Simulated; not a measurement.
**BP: from supercell energies to defect levels (H interstitial)**

Method: DFT PBE, scalar-relativistic, plane waves, PAW. Run with 420 eV cutoff, 2×2×2 k-mesh, shifted by half a step, Gaussian smearing of 0.01 eV, collinear spin in charge 0 alone.

Host crystal, relaxed:

```xyz
2
Lattice="0.0000 2.2741 2.2741 2.2741 0.0000 2.2741 2.2741 2.2741 0.0000" Properties=species:S:1:pos:R:3 pbc="T T T"
B     0.0000    0.0000    0.0000
P     1.1370    1.1370    1.1370
```

The H interstitial was set at (0.750, 0.750, 0.750) of the host cell, in a supercell of 32 sites (376 Å³), relaxed at fixed cell in each charge q. The host's Kohn–Sham gap is 1.25 eV and its static dielectric constant 9.3 (mean). For each charge: the supercell's free energy over the neutral one with q electrons exchanged at the valence band top, F(q) − F(0) + qE_v; the image-charge term; and the term that aligns the potential far from the defect with the host's.

| q | F(q) − F(0) + qE_v (eV) | image charge (eV) | alignment (eV) |
| --- | --- | --- | --- |
| +1 | 0.118 | 0.311 | 0.000 |
| 0 | 0.000 | 0.000 | 0.000 |
| -1 | 0.695 | 0.311 | -0.143 |

Problem. Add the terms and find the levels between neighbouring charges, ε(q/q′) = [A(q′) − A(q)]/(q − q′), with and without the two corrections.

Solution. A(q): 0.430 eV for +1, 0.000 eV for 0, 0.863 eV for -1.
```tsv
level	corrected (eV over E_v)	uncorrected (eV)
(+1/0)	-0.43	-0.12
(0/-1)	0.86	0.69
```

As a check, a point charge in a simple cubic cell of this volume has q²αe²/(2εL) = 0.306 q² eV (e² = 14.40 eV Å, α = 2.837, L = 7.22 Å); the shape of the real cell can change it somewhat. The term grows as q², so it pushes donor levels down and acceptor levels up. The program doubts the alignment for q = -1, so levels beside it are uncertain by about that term.

Problem. Which of these charges is lowest with the Fermi level at the valence band top, at mid-gap and at the conduction band bottom?

Solution. The line A(q) + qE_F that lies lowest gives the charge: 0 at E_F = 0.00 eV, 0 at E_F = 0.62 eV, -1 at E_F = 1.25 eV. (+1/0) falls outside this Kohn–Sham gap, so the change of charge isn't reached within it; the real gap is usually wider and may hold a localised level, while a level that comes from a carrier in the host's bands only marks the band edge and moves with it. In charge +1 the extra carrier may sit in the host's bands, sampled away from their edge; a term of -0.42 eV would put the level beside it at that edge (it also undoes corrections that don't apply to a spread carrier) and isn't included above. Charges beyond those computed could lie lower near the band edges.

Problem. The neutral defect forms at 2.94 eV with atoms taken from and returned to the elements. What are the formation energies at those three Fermi levels, and what share of sites would hold the defect at 1200 K with E_F at mid-gap, if the host still stood at that temperature?

Solution. E_f = E_f(0) + A(q) + qE_F = 2.94, 2.94, 2.56 eV. In the dilute limit the share is exp(−E_f/k_BT) = exp(−2.943/0.1034) = 4.3×10⁻¹³, leaving out degeneracy and vibrational entropy. This is the H-rich limit; a poorer supply of H, or a competing compound of it, raises E_f. The small cell and the narrow Kohn–Sham gap leave errors of tenths of an eV or more, which change the share by orders of magnitude.

Cost: 7 of the runs behind this (inputs of 2 to 33 atoms) took 0.82 to 17 s of wall time each (median 5.6 s), on 1 to 8 threads of Arm Neoverse V2 (where recorded). For example: PBE single point (32 atoms), 1.7 s on 4 threads; PBE relaxation (3 runs, 33 atoms), 7 to 17 s each on 4 threads. Launch command of the longest: `dft run input.yaml --threads 4 --pin off --max-ram 6144MiB --backend cpu --events-out ev --progress --plain --runs-dir out`. Each time covers all that its run computed. Some machines were shared, and the program was a development build.
